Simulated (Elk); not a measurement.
## TiAu: near-edge spectrum at the Ti L2,3 edge

```
CELL_PARAMETERS angstrom
2.98648 0.00000 0.00000
-1.49324 2.58636 0.00000
0.00000 0.00000 4.55402
ATOMIC_POSITIONS crystal
Ti 0.00000 0.00000 0.00000
Au 0.33333 0.66667 0.50000
```

Atom numbers follow the list: Ti1, Au2.

The cell is the one relaxed in the Materials Project (mp-1217014), not relaxed further here; entries there can be hypothetical.

These are results of Elk 11.2.3 with local patches, DFT, PBE, all-electron APW+lo, Dirac cores, scalar-relativistic bands with second-variational spin-orbit coupling, not measurements.

The runs use a Γ-centred 11×11×6 k mesh, Fermi–Dirac smearing of 0.272 eV, R·Kmax = 8 on the mean sphere radius, lmax = 10, spin-polarised from start moments Ti1 up (the moments died away, and the run ended non-magnetic); no run of a second program bears this one out, and levels, gaps and moments can depend on Elk's basis and start; Elk's second-variational spin–orbit coupling lacks p1/2 local orbitals, so p splittings of heavy atoms come out low, by 10 to 20 %.

The Ti 2p shell is put among the bands by a local orbital, and Im ε is summed over dipole transitions between independent particles: no core hole and no many-body shifts, Lorentzian width 0.27 eV, then smoothed by a Gaussian of σ = 0.45 eV. The mean is that of the xx, yy and zz components. Energies count from the threshold (the core level to the lowest empty state), 437 eV on the Kohn–Sham scale; measured edges lie higher. Transitions from the deeper spin–orbit partner start 5.7 eV higher, and overlap the range shown. Heights depend on the basis, and the smearing of the occupations adds weight just under the threshold. Peak positions grow less certain, by 1 to 2 eV, past some 12 eV over an onset, and fine ripples come from the finite k mesh.

(1) Where do the distinct peaks (prominence of 5 units or more within the range shown) of the orientation-averaged spectrum lie (height, with the largest as 100)?

(2) Tabulate the spectrum, scaled to 100 at the maximum of the mean.

Answers

(1) 2.0 eV (100), 7.7 eV (66).

(2) 
| E − threshold (eV) | mean | E ∥ x | E ∥ y | E ∥ z |
| --- | --- | --- | --- | --- |
| -1.5 | 5 | 5 | 5 | 5 |
| -0.9 | 11 | 11 | 11 | 11 |
| -0.4 | 24 | 25 | 25 | 22 |
| 0.2 | 43 | 43 | 43 | 42 |
| 0.7 | 63 | 61 | 61 | 69 |
| 1.3 | 83 | 77 | 77 | 95 |
| 1.8 | 99 | 92 | 92 | 112 |
| 2.4 | 96 | 95 | 95 | 97 |
| 2.9 | 77 | 83 | 83 | 64 |
| 3.5 | 54 | 60 | 60 | 43 |
| 4.0 | 38 | 39 | 39 | 35 |
| 4.6 | 30 | 29 | 29 | 32 |
| 5.1 | 29 | 28 | 28 | 32 |
| 5.7 | 36 | 35 | 35 | 38 |
| 6.2 | 45 | 44 | 44 | 48 |
| 6.8 | 53 | 51 | 51 | 59 |
| 7.3 | 62 | 58 | 58 | 69 |
| 7.9 | 65 | 63 | 63 | 69 |
| 8.4 | 57 | 59 | 59 | 52 |
| 9.0 | 44 | 48 | 48 | 37 |
| 9.5 | 32 | 34 | 34 | 29 |
| 10.1 | 25 | 25 | 25 | 25 |
| 10.6 | 21 | 21 | 21 | 22 |
| 11.2 | 20 | 20 | 20 | 21 |
| 11.7 | 22 | 22 | 22 | 22 |
| 12.3 | 23 | 23 | 23 | 22 |
| 12.8 | 22 | 23 | 23 | 22 |
| 13.4 | 22 | 22 | 22 | 21 |
| 13.9 | 21 | 22 | 22 | 20 |
| 14.5 | 20 | 20 | 20 | 19 |
| 15.0 | 18 | 18 | 18 | 18 |
| 15.6 | 16 | 16 | 16 | 16 |
| 16.1 | 15 | 15 | 15 | 15 |
| 16.7 | 15 | 14 | 14 | 15 |
| 17.2 | 15 | 15 | 15 | 16 |
| 17.8 | 16 | 16 | 16 | 16 |

Timing: the Elk run behind this (2 atoms in its input) took 50 min on one thread (processor not recorded).
